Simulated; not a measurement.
## Zr₃Al: do energies and stresses tell the same story?

Computed with an electronic-structure code, DFT r2SCAN, scalar-relativistic, plane waves, PAW.

Settings: cutoff 500 eV, Γ-centred mesh 10×10×10 on the computed 4-atom cell, Gaussian smearing of 0.10 eV; no spin polarisation.

Relaxed cell: Pm-3m, a = 4.377 Å, b = 4.377 Å, c = 4.377 Å, α = 90.00°, β = 90.00°, γ = 90.00°, 4 atoms in the primitive cell. Whether it is the stable form of this composition wasn't checked.

Energies at zero smearing and pressures from the stress tensor, at volumes with shape and atoms relaxed:
```
V (Å³/atom) E − E(first) (meV/atom) P (GPa)
     19.703                     0.00     7.03
     20.332                   -19.93     3.26
     20.961                   -26.02    -0.02
     21.590                   -20.08    -2.87
     22.219                    -3.67    -5.36
```

Question: Check P = −dE/dV between neighbouring volumes, and get the bulk modulus from the pressures alone.

Answer: With 1 eV/Å³ = 160.2 GPa:
```
middle V (Å³/atom)  −ΔE/ΔV (GPa) mean P (GPa)
            20.018         5.079         5.145
            20.647         1.551         1.618
            21.275        -1.514        -1.447
            21.904        -4.181        -4.114
```

The two differ by 0.07 GPa at most. The mean of two end pressures misses the average over a step by about ΔV² P″/12, up to 0.04 GPa here; with that taken off 0.04 GPa remains. The stress is the derivative of the free energy, not of the energy at zero smearing, and with free energies 0.00 GPa remains. Around V = 20.961 Å³/atom, the two neighbours give B = −V ΔP/ΔV = 20.961 × 6.13 / 1.258 = 102.2 GPa, against B0 = 102.2 GPa from the Birch–Murnaghan fit of the energies.

Cost: 6 runs of about 2.5 core-minutes in all, on AMD EPYC 7R43 (Zen 3) (shared hosts).